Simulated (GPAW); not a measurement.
Al3Cu:

```
Cu Al
1.0
     2.77841    0.00000    0.00000
     0.00000    2.77841    0.00000
     0.00000    0.00000    7.51340
Cu Al
1 3
Cartesian
  0.0000 0.0000 0.0000
  1.3892 1.3892 5.8145
  1.3892 1.3892 1.6989
  0.0000 0.0000 3.7567
```

The cell comes from a database or a generator and needn't be the stable form of this composition.

* Program: GPAW 26.7.0
* Task: relaxation of cell and atoms
* Functional: PBEsol
* Dispersion: D4
* Potentials or basis: PAW data sets generated in the run's folder for this functional
* Cutoff: 600 eV
* Basis: pw
* k mesh: 8 × 8 × 3
* Occupations: fermi-dirac, width 0.05 eV
* Spin: no spin polarisation

At the start: pressure -0.8 GPa; volume 14.50 Å³/atom.

**Question.** Where does the relaxation end?

**Answer.** Over 9 steps the energy falls by 2.4 meV/atom and the volume is 14.45 Å³/atom (-0.4 %); space group P4/mmm (No. 123, to 0.05 Å).

Step by step:
```tsv
step	energy change (eV)	largest force (eV/Å)	pressure (GPa)	volume (Å³)
1	0.0000	0.1502	-0.79	58.00
2	-0.0011	0.1373	-0.69	57.96
3	-0.0066	0.0290	0.41	57.50
4	-0.0067	0.0098	0.27	57.56
5	-0.0071	0.0020	0.14	57.62
6	-0.0084	0.0268	-0.28	57.84
7	-0.0091	0.0234	-0.39	57.91
8	-0.0095	0.0005	-0.25	57.85
9	-0.0096	0.0129	-0.13	57.79
```

Final structure:
```
Cu Al
1.0
     2.78950    0.00000    0.00000
     0.00000    2.78950    0.00000
     0.00000    0.00000    7.42695
Cu Al
1 3
Cartesian
  0.0000 0.0000 0.0000
  1.3948 1.3948 5.7715
  1.3948 1.3948 1.6555
  0.0000 0.0000 3.7135
```

Caveat: with this Cu data set, volumes or pressures lay over 1.5 % or 2 GPa off other programs in two to four cells of ten; the real-space grid changes only in steps as the cell moves; pairwise dispersion overbinds metals, which lowers pressure and volume.

The PBEsol+D4 cell relaxation behind this (4 atoms in its input) took 2.5 min of wall time on one thread of Arm Neoverse V2. The host was shared, so the time is rough.
